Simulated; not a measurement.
Structure relaxation of Zr₃N₄

Computed with DFT PBE, scalar-relativistic, plane waves, PAW.

The start is a database structure of Zr₃N₄, space group I-43d (No. 220).

The final relaxation ran on this input, with the default PAW datasets:

```yaml
crystal:
  lattice:
    - [-3.3907375838, 3.3907375838, 3.3907375838]
    - [3.3907375838, -3.3907375838, 3.3907375838]
    - [3.3907375838, 3.3907375838, -3.3907375838]
  atoms:
    - { symbol: Zr, position: [0.25, 0.625, 0.375] }
    - { symbol: Zr, position: [0.375, 0.25, 0.625] }
    - { symbol: Zr, position: [0.75, 0.875, 0.125] }
    - { symbol: Zr, position: [0.125, 0.75, 0.875] }
    - { symbol: Zr, position: [0.625, 0.375, 0.25] }
    - { symbol: Zr, position: [0.875, 0.125, 0.75] }
    - { symbol: "N", position: [0.1341096093, 0.1341096093, 0.1341096093] }
    - { symbol: "N", position: [0.8658903907, 0.5, 0.0] }
    - { symbol: "N", position: [0.5, 0.0, 0.3658903907] }
    - { symbol: "N", position: [0.0, 0.8658903907, 0.5] }
    - { symbol: "N", position: [0.3658903907, 0.5, 0.0] }
    - { symbol: "N", position: [0.6341096093, 0.6341096093, 0.6341096093] }
    - { symbol: "N", position: [0.0, 0.3658903907, 0.5] }
    - { symbol: "N", position: [0.5, 0.0, 0.8658903907] }
basis:
  ecutwfc: 420
kpoints:
  mp_grid: { grid: [6, 6, 6] }
hamiltonian:
  xc: pbe
scf:
  occupations: { method: gaussian, width: 0.02 }
output:
  forces: true
  stress: true
  eigenvalues: true
relax:
  adjacent_minimum: "off"
  f_tol: 0.01
  max_steps: 80
  cell: { stress_tol: 0.05 }
```

Launched as:

```bash
dft run input.yaml --threads 1 --pin off --max-ram 2560MiB --backend cpu --events-out ev --progress --plain --runs-dir out
```

The run took 56 s on 1 thread of Arm Neoverse V2, with other jobs on the host, peak memory 0.44 GiB.

End of the output:

```
SCF converged after 3 iterations
Free energy (F): -28195.884936 eV
Harris-Foulkes:  -28195.884936 eV  (|F-HF|=6.18e-11)
Internal energy: -28195.884936 eV  (E = F + TS)
E sigma→0 (E₀):  -28195.884936 eV
Fermi energy:    16.275107 eV
--- Per-component energies (eV) ---
  E_band       = -124.578923
  E_kinetic    = 3057.394717
  E_local      = -3896.672686  (includes V_loc(G=0)·N_el)
  E_nonlocal   = 824.249814
  E_hartree    = 1145.215162
  E_xc         = -1465.451407
  E_vxc        = -1776.451019  (∫ρ·V_xc dr)
  E_paw        = -18733.373557  (= ΣΔE_a)
  E_vpaw       = -623.530736  (= ΣTr[D̂ρ^β])
  E_aug_tail   = 0.000916  (compensation charges beyond the density's cutoff)
  E_ewald      = -9127.247895
  E_smearing   =  0.000000  (= −TS)
  E_closure    = 0.000000  (closes the sum)
  Σ components = -28195.884936   (vs F -28195.884936, Δ=0.00e0)
--- Forces (eV/Å), atoms counted from 1 ---
  atom   1  Zr     0.00000000     0.00000000     0.00000000
  atom   2  Zr     0.00000000     0.00000000     0.00000000
  atom   3  Zr     0.00000000     0.00000000     0.00000000
  atom   4  Zr     0.00000000     0.00000000     0.00000000
  atom   5  Zr     0.00000000     0.00000000     0.00000000
  atom   6  Zr     0.00000000     0.00000000     0.00000000
  atom   7  N     -0.00113875    -0.00113875    -0.00113875
  atom   8  N     -0.00113875     0.00113875     0.00113875
  atom   9  N      0.00113875     0.00113875    -0.00113875
  atom  10  N      0.00113875    -0.00113875     0.00113875
  atom  11  N     -0.00113875     0.00113875     0.00113875
  atom  12  N     -0.00113875    -0.00113875    -0.00113875
  atom  13  N      0.00113875    -0.00113875     0.00113875
  atom  14  N      0.00113875     0.00113875    -0.00113875
  max |Σ_I F_I| component: 4.86e-17 eV/Å
--- Stress (GPa, compression-positive) ---
       -0.006293       0.000000       0.000000
        0.000000      -0.006293       0.000000
        0.000000       0.000000      -0.006293
  P = ⅓ Tr σ = -0.0063 GPa (-0.063 kbar)
--- Relaxed structure (3 steps of the walk, 3 accepted, 1 SCFs on fresh bases) ---
  F+E_penalty+E_count = -28195.88493586 eV   max|allowed force component| = 1.139e-3 eV/Å   (the final SCF, on the basis selected at the relaxed cell)
  cell:  # Å, volume = 155.9996 Å³
    - [-3.391209, 3.391209, 3.391209]
    - [3.391209, -3.391209, 3.391209]
    - [3.391209, 3.391209, -3.391209]
  atoms:
    - { symbol: Zr, position: [0.25, 0.625, 0.375000] }
    - { symbol: Zr, position: [0.375000, 0.25, 0.625] }
    - { symbol: Zr, position: [0.750000, 0.875000, 0.125] }
    - { symbol: Zr, position: [0.125, 0.750000, 0.875000] }
    - { symbol: Zr, position: [0.625, 0.375000, 0.25] }
    - { symbol: Zr, position: [0.875000, 0.125, 0.750000] }
    - { symbol: N, position: [0.134055, 0.134055, 0.134055] }
    - { symbol: N, position: [0.865945, 0.5, 0.0] }
    - { symbol: N, position: [0.5, 0.0, 0.365945] }
    - { symbol: N, position: [0.0, 0.865945, 0.5] }
    - { symbol: N, position: [0.365945, 0.5, 0.0] }
    - { symbol: N, position: [0.634055, 0.634055, 0.634055] }
    - { symbol: N, position: [0.0, 0.365945, 0.5] }
    - { symbol: N, position: [0.5, 0.0, 0.865945] }
```

Absolute energies hang on the potentials; compare differences alone.

The result has space group I-43d (No. 220). Zr is coordinated by 4 N at 2.23 Å and 4 N at 2.47 Å; around N lie 3 Zr at 2.23 Å, 3 Zr at 2.47 Å and 3 N at 2.64 Å (next N at 2.94 Å).

Against the elements it lies at -1.483 eV/atom. The zero of energy is the elements' standard structures at the same level (N₂ as a molecule); no fitted shifts are applied.

Symmetry constrained the relaxation, so the result can be a saddle point.